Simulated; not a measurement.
Si:

```
Si
1.0
    -1.62691    1.62691    1.32033
     1.62691   -1.62691    1.32033
     1.62691    1.62691   -1.32033
Si
1
Direct
  0.00000 0.00000 0.00000
```

This isn't the form of Si at room conditions, which is diamond.

| Property | Result |
| --- | --- |
| Program | unnamed code |
| Task | relaxation of cell and atoms |
| Functional | HSE03 |
| Potentials or basis | built-in PAW |
| Cutoff | 420 eV (not typed: the program's choice for these potentials) |
| k mesh | 7 × 7 × 7 |
| Occupations | fermi-dirac, width 0.05 eV |
| Spin | no spin polarisation |

At the start: volume 13.98 Å³/atom.

**Question.** How do energy, volume and symmetry change on relaxing?

**Answer.** It ends after 7 steps and the volume is 14.30 Å³/atom (+2.3 %); space group I4/mmm (No. 139, to 0.05 Å).

Step by step:
| step | energy change (eV) | largest force (eV/Å) | volume (Å³) |
| --- | --- | --- | --- |
| 1 | 0.0000 | 0.0000 | 13.98 |
| 2 | -0.0094 | 0.0000 | 14.21 |
| 3 | -0.0107 | 0.0000 | 14.27 |
| 4 | -0.0108 | 0.0000 | 14.32 |
| 5 | -0.0108 | 0.0000 | 14.28 |
| 6 | -0.0108 | 0.0000 | 14.30 |
| 7 | -0.0110 | 0.0000 | 14.30 |

Final structure:
```
Si
1.0
    -1.66047    1.66047    1.29681
     1.66047   -1.66047    1.29681
     1.66047    1.66047   -1.29681
Si
1
Direct
  0.00000 0.00000 0.00000
```

Caveat: the k mesh is coarse (spacing up to 0.44 Å⁻¹), so the values aren't converged, least of all with exact exchange; the plane-wave basis is chosen anew once the cell has moved, so the energies of steps on either side of that aren't comparable; the PAW data sets come from PBE, with cores solved anew for the run's functional, which leaves a small shift of forces and pressure.

The HSE03 cell relaxation behind this took 56 s of wall time on one NVIDIA H100 GPU, with 2 threads of AMD EPYC 7R13 (Zen 3). The host was shared with other jobs. The program was a development build.
